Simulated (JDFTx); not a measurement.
## CdO (Monteponite): band structure with PBEsol

Crystal: CdO (Monteponite).

```
Cd O
1.0
     0.00000    2.34950    2.34950
     2.34950    0.00000    2.34950
     2.34950    2.34950    0.00000
Cd O
1 1
Direct
  0.00000 0.00000 0.00000
  0.50000 0.50000 0.50000
```

| Quantity | Value |
| --- | --- |
| Program | JDFTx 1.7.0 (patched build) |
| Task | band structure |
| Functional | PBEsol |
| Potentials or basis | PseudoDojo-SR-PBEsol-0.4.1-standard |
| Cutoff | 1388 eV |
| Density cutoff | 11102 eV |
| k mesh | 10 × 10 × 10 |
| Occupations | fermi-dirac, width 0.05 eV |
| Spin | no spin polarisation |
| Band ratio of the Davidson solver | 1.3 |
| Bands | 19 |
| Density cutoff over wavefunction cutoff | 8 |
| Max SCF steps | 30 |
| SCF threshold on the energy | 1e-06 Ha |
| Solver of the electrons | minimize |
| Further solve for the empty bands | no |
| Start | density of an earlier self-consistent run, held fixed |
| Path | G-X-W-K-G-L-U-W-L-K-U-X |

* Band gap along the path: none (metal or under the smearing width)

Levels at the corners of the path, in eV from the Fermi level:
| point | band 9 | band 10 | band 11 | band 12 | band 13 | band 14 | band 15 | band 16 | band 17 |
| --- | --- | --- | --- | --- | --- | --- | --- | --- | --- |
| Γ | -6.51 | -6.51 | -1.55 | -1.55 | -1.55 | -0.66 | 14.26 | 16.73 | 16.73 |
| X | -6.11 | -5.80 | -4.56 | -2.52 | -2.52 | 3.64 | 8.24 | 10.92 | 13.03 |
| W | -6.11 | -5.90 | -3.19 | -3.19 | -2.06 | 5.77 | 8.63 | 8.63 | 10.47 |
| K | -6.20 | -6.10 | -3.60 | -3.07 | -1.45 | 5.19 | 8.33 | 8.34 | 12.63 |
| Γ | -6.51 | -6.51 | -1.55 | -1.55 | -1.55 | -0.66 | 14.26 | 16.73 | 16.73 |
| L | -6.25 | -6.25 | -3.98 | -0.16 | -0.16 | 4.13 | 7.08 | 11.60 | 11.60 |
| U | -6.20 | -6.10 | -3.60 | -3.07 | -1.45 | 5.19 | 8.33 | 8.34 | 12.63 |
| W | -6.11 | -5.90 | -3.19 | -3.19 | -2.06 | 5.77 | 8.63 | 8.63 | 10.47 |
| L | -6.25 | -6.25 | -3.98 | -0.16 | -0.16 | 4.13 | 7.08 | 11.60 | 11.60 |
| K | -6.20 | -6.10 | -3.60 | -3.07 | -1.45 | 5.19 | 8.33 | 8.34 | 12.63 |
| U | -6.20 | -6.10 | -3.60 | -3.07 | -1.45 | 5.19 | 8.33 | 8.34 | 12.63 |
| X | -6.11 | -5.80 | -4.56 | -2.52 | -2.52 | 3.64 | 8.24 | 10.92 | 13.03 |

Wall time 29 s on 1 thread of Intel(R) Xeon(R) Platinum 8488C (Sapphire Rapids), with other jobs on the host, peak memory 0.12 GiB.
